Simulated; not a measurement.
**Debugging a calculation of Ti$_{4}$O$_{5}$**

Someone meant to compute Ti$_{4}$O$_{5}$ with PBE, plane waves and PAW and wrote this input.

```yaml
crystal:
  lattice:
    - [-3.3061679222, 3.3061679222, 2.0752854791]
    - [3.3061679222, -3.3061679222, 2.0752854791]
    - [3.3061679222, 3.3061679222, -2.0752854791]
  atoms:
    - { symbol: Ti, position: [0.6086975175, 0.2165475175, 0.825245035] }
    - { symbol: Ti, position: [0.2165475175, 0.3913024825, 0.60785] }
    - { symbol: Ti, position: [0.7834524825, 0.6086975175, 0.39215] }
    - { symbol: Ti, position: [0.3913024825, 0.7834524825, 0.174754965] }
    - { symbol: O, position: [0.908870145, 0.3107496375, 0.2196197825] }
    - { symbol: O, position: [0.3107496375, 0.091129855, 0.4018794925] }
    - { symbol: O, position: [0.6892503625, 0.908870145, 0.5981205075] }
    - { symbol: O, position: [0.091129855, 0.6892503625, 0.7803802175] }
    - { symbol: O, position: [0.5, 0.5, 0.0] }
basis:
  ecutwfc: 420
kpoints:
  mp_grid: { grid: [10, 10, 10] }
hamiltonian:
  xc: pbe
scf:
  occupations: { method: fixed }
output:
  forces: true
  stress: true
  eigenvalues: true
```

Command:

```bash
dft run input.yaml --threads 2 --pin off --max-ram 5120MiB --backend cpu --events-out ev --progress --plain --runs-dir out
```

Output, shortened (HF is the Harris–Foulkes energy, dr2 the density residual in eV):

```text
Pseudopotential: Ti, paw, valence charge 12, recommended cutoff 420 eV (normal)
Pseudopotential: O, paw, valence charge 6, recommended cutoff 420 eV (normal)
Crystal: 9 atoms, lattice volume = 90.738 Å³
Basis set: ecut = 420 eV, 1759 PW (Γ), exchange–correlation on 72×72×72 points (8 copies of the dense FFT grid, shifted against one another)
Bands: 48, of which v1, the nominal top of the filled ones, is band 39 counted from 1 (38 counted from 0)
Symmetry: 8 space group operations
Space group: I4/m (ITA 87), of the structure as read, at distance tolerance 4.5e-5 Å
k-points: 144 of 1000
Initial density: superposition of atomic densities, corrected by the library's trained network
SCF iter   1: HF=-12847.514920 eV  Δρ=1.08e-2  dr2=4.41e-2
SCF iter   2: HF=-12847.508337 eV  Δρ=5.28e-3  dr2=1.12e-2
SCF iter   3: HF=-12847.508290 eV  Δρ=1.66e-3  dr2=2.10e-3
SCF iter   4: HF=-12847.508069 eV  Δρ=5.03e-4  dr2=2.09e-4
SCF iter   5: HF=-12847.508099 eV  Δρ=1.65e-4  dr2=2.12e-5
SCF iter   6: HF=-12847.508094 eV  Δρ=8.22e-5  dr2=5.73e-6
SCF iter   7: HF=-12847.508094 eV  Δρ=2.23e-5  dr2=4.57e-7
SCF iter   8: F=-12847.508094 eV  HF=-12847.508094 eV  Δρ=6.84e-6  dr2=6.16e-8
SCF 1 converged in 8 iterations: F = -12847.508094 eV  dr2 = 6.16e-8
SCF converged after 8 iterations
Free energy (F): -12847.508094 eV
E sigma→0 (E₀):  -12847.508094 eV
Fermi energy:    15.796709 eV
--- Forces (eV/Å), atoms counted from 1 ---
  atom   1  Ti     0.09860736    -0.02410135     0.00000000
  atom   2  Ti     0.02410135     0.09860736     0.00000000
  atom   3  Ti    -0.02410135    -0.09860736     0.00000000
  atom   4  Ti    -0.09860736     0.02410135     0.00000000
  atom   5  O      0.15135886     0.21947464     0.00000000
  atom   6  O     -0.21947464     0.15135886    -0.00000000
  atom   7  O      0.21947464    -0.15135886     0.00000000
  atom   8  O     -0.15135886    -0.21947464     0.00000000
  atom   9  O     -0.00000000    -0.00000000     0.00000000
--- Stress (GPa, compression-positive) ---
        1.544308       0.000001       0.000000
       -0.000001       1.544308       0.000000
        0.000000       0.000000       7.192714
  P = ⅓ Tr σ = 3.4271 GPa (34.271 kbar)
```

**Question.** Which fault does the input hold?
A. No spin polarisation on a magnet
B. A Hubbard U on a species that isn't in the cell
C. Fixed occupations on a metal
D. Plain mixing at a large step in a long cell
E. Too few SCF iterations allowed

**Answer.** C. Bands cross the Fermi level, so no fixed count of filled bands holds at every k-point. The cure is a smearing.

Mended input, as a difference:

```diff
 scf:
-  occupations: { method: fixed }
+  occupations: { method: gaussian, width: 0.1 }
```

With the mended input the run converges and gives a pressure of 2.58 GPa, no gap. The faulty run's energy lay 30.6 meV per atom higher. The faulty run also carried warnings: band overlap at count; metallic iterate.

The mended run took 75 s on 2 threads of Intel(R) Xeon(R) Processor @ 2.50GHz (Skylake/Cascade Lake), with other jobs on the host, peak memory 0.69 GiB.